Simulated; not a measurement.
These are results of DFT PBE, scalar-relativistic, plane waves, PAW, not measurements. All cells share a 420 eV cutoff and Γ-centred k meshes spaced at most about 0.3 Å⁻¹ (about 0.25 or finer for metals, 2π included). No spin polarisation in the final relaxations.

These are static total energies at zero pressure. Lower structures may exist.

Question: Which of these relaxed structures of ZrSe3 is the lowest in energy?
A.

```
Zr Se
1.0
     5.48256    0.00000    0.00000
     0.00000    3.78070    0.00000
    -1.24935    0.00000   10.19004
Zr Se
2 6
Direct
  0.21670 0.25000 0.35454
  0.78330 0.75000 0.64546
  0.39664 0.75000 0.19454
  0.60336 0.25000 0.80546
  0.96371 0.75000 0.19458
  0.03629 0.25000 0.80542
  0.26157 0.75000 0.55056
  0.73843 0.25000 0.44944
```

B.

```
Zr Se
1.0
    -2.81440    2.81440    2.81440
     2.81440   -2.81440    2.81440
     2.81440    2.81440   -2.81440
Zr Se
1 3
Cartesian
  0.0000 0.0000 0.0000
  2.8144 0.0000 0.0000
  0.0000 2.8144 0.0000
  0.0000 0.0000 2.8144
```

C.

```
Zr Se
1.0
     0.00000    3.42764    3.42764
     3.42764    0.00000    3.42764
     3.42764    3.42764    0.00000
Zr Se
1 3
Direct
  0.50000 0.50000 0.50000
  0.75000 0.75000 0.75000
  0.25000 0.25000 0.25000
  0.00000 0.00000 0.00000
```

D.

```
Zr Se
1.0
     6.35900    0.00000    0.00000
    -3.17950    5.50706    0.00000
     0.00000    0.00000    3.69424
Zr Se
1 3
Direct
  0.66667 0.33333 0.00000
  0.49051 0.50949 0.50000
  0.49051 0.98101 0.50000
  0.01899 0.50949 0.50000
```

Answer: A. It has space group P2_1/m (No. 11); the next, D, with space group P-6m2 (No. 187), lies 0.40 eV/atom higher. Counting Se atoms around Zr (those within 1.25 times the shortest such distance or 1.15 times the sum of covalent radii), the lowest has Zr 8 and the next has Zr 6. The lowest holds Se–Se pairs (shortest 2.37 Å); in the next the shortest Se–Se distance is 3.00 Å.

Weakly bound directions are ill-defined at this level, which has no dispersion term (P2_1/m), and this can change margins and order among such cells. The P2_1/m cell at 26.4 Å³/atom was relaxed from a cell as deposited in COD. Cells relaxed within their symmetry can be saddle points. Some types were kept out of the candidates beforehand, so the set may lack a known form.

Timing: 4 of the runs behind this (PBE cell relaxation; inputs of 4 to 8 atoms) took 42 s to 3.9 min of wall time each, on one thread of AMD EPYC 7R43 (Zen 3). Launch command: `dft run input.yaml --threads 1 --pin off --max-ram 2560MiB --backend cpu --events-out ev --progress --plain --runs-dir out`. The hosts were shared, and the program was a development build.
